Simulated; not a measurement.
**Structure relaxation of Cs2ZrI6**

Level of theory: DFT PBE, scalar-relativistic, plane waves, PAW.

The start is a database structure of Cs2ZrI6, space group Fm-3m (No. 225).

The final relaxation ran on this input, with the default PAW datasets:

```yaml
crystal:
  lattice:
    - [0.0, 5.89297364, 5.89297364]
    - [5.89297364, 0.0, 5.89297364]
    - [5.89297364, 5.89297364, 0.0]
  atoms:
    - { symbol: Cs, position: [0.25, 0.25, 0.25] }
    - { symbol: Cs, position: [0.75, 0.75, 0.75] }
    - { symbol: Zr, position: [0.0, 0.0, 0.0] }
    - { symbol: I, position: [0.75594513, 0.24405487, 0.24405487] }
    - { symbol: I, position: [0.24405487, 0.75594513, 0.75594513] }
    - { symbol: I, position: [0.24405487, 0.75594513, 0.24405487] }
    - { symbol: I, position: [0.75594513, 0.24405487, 0.75594513] }
    - { symbol: I, position: [0.24405487, 0.24405487, 0.75594513] }
    - { symbol: I, position: [0.75594513, 0.75594513, 0.24405487] }
basis:
  ecutwfc: 420
kpoints:
  mp_grid: { grid: [4, 4, 4] }
hamiltonian:
  xc: pbe
scf:
  occupations: { method: gaussian, width: 0.02 }
output:
  forces: true
  stress: true
  eigenvalues: true
relax:
  adjacent_minimum: "off"
  f_tol: 0.01
  max_steps: 80
  cell: { stress_tol: 0.05 }
```

Launched as:

```bash
dft run input.yaml --threads 1 --pin off --max-ram 2560MiB --backend cpu --events-out ev --progress --plain --runs-dir out
```

The run took 89 s on 1 thread of Arm Neoverse V1 (shared host), peak memory 0.78 GiB.

End of the output:

```
SCF converged after 8 iterations
Free energy (F): -60614.333826 eV
Harris-Foulkes:  -60614.333826 eV  (|F-HF|=0.00e0)
Internal energy: -60614.333826 eV  (E = F + TS)
E sigma→0 (E₀):  -60614.333826 eV
Fermi energy:    4.679443 eV
--- Per-component energies (eV) ---
  E_band       = -2731.720091
  E_kinetic    = 1745.122591
  E_local      = -15764.975829  (includes V_loc(G=0)·N_el)
  E_nonlocal   = -404.863331
  E_hartree    = 7764.758661
  E_xc         = -1277.215468
  E_vxc        = -1213.167161  (∫ρ·V_xc dr)
  E_paw        = -41985.957908  (= ΣΔE_a)
  E_vpaw       = -2623.353341  (= ΣTr[D̂ρ^β])
  E_aug_tail   = -0.000031  (compensation charges beyond the density's cutoff)
  E_ewald      = -10691.202510
  E_smearing   =  0.000000  (= −TS)
  E_closure    = 0.000000  (closes the sum)
  Σ components = -60614.333826   (vs F -60614.333826, Δ=0.00e0)
--- Forces (eV/Å), atoms counted from 1 ---
  atom   1  Cs     0.00000000     0.00000000     0.00000000
  atom   2  Cs     0.00000000     0.00000000     0.00000000
  atom   3  Zr     0.00000000     0.00000000     0.00000000
  atom   4  I     -0.00098942     0.00000000     0.00000000
  atom   5  I      0.00098942     0.00000000     0.00000000
  atom   6  I      0.00000000    -0.00098942     0.00000000
  atom   7  I      0.00000000     0.00098942     0.00000000
  atom   8  I      0.00000000     0.00000000    -0.00098942
  atom   9  I      0.00000000     0.00000000     0.00098942
  max |Σ_I F_I| component: 2.82e-18 eV/Å
--- Stress (GPa, compression-positive) ---
        0.033633       0.000000       0.000000
        0.000000       0.033633       0.000000
        0.000000       0.000000       0.033633
  P = ⅓ Tr σ = 0.0336 GPa (0.336 kbar)
--- Relaxed structure (3 steps of the walk, 3 accepted, 1 SCFs on fresh bases) ---
  F+E_penalty+E_count = -60614.33382614 eV   max|allowed force component| = 9.894e-4 eV/Å   (the final SCF, on the basis selected at the relaxed cell)
  cell:  # Å, volume = 431.1609 Å³
    - [0.000000, 5.996113, 5.996113]
    - [5.996113, 0.000000, 5.996113]
    - [5.996113, 5.996113, 0.000000]
  atoms:
    - { symbol: Cs, position: [0.25, 0.25, 0.25] }
    - { symbol: Cs, position: [0.750000, 0.750000, 0.750000] }
    - { symbol: Zr, position: [0.000000, 0.000000, 0.000000] }
    - { symbol: I, position: [0.759680, 0.240320, 0.240320] }
    - { symbol: I, position: [0.240320, 0.759680, 0.759680] }
    - { symbol: I, position: [0.240320, 0.759680, 0.240320] }
    - { symbol: I, position: [0.759680, 0.240320, 0.759680] }
    - { symbol: I, position: [0.240320, 0.240320, 0.759680] }
    - { symbol: I, position: [0.759680, 0.759680, 0.240320] }
```

Absolute energies hang on the potentials; compare differences alone.

The result has space group Fm-3m (No. 225). Cs is coordinated by 12 I at 4.24 Å; Zr is coordinated by 6 I at 2.88 Å; I has 1 Zr at 2.88 Å.

Against the elements it lies at -1.280 eV/atom. Energies over the elements count from the elements' standard structures at the same level, with no empirical corrections.

Spin–orbit coupling is left out.

Symmetry constrained the relaxation, so the result can be a saddle point.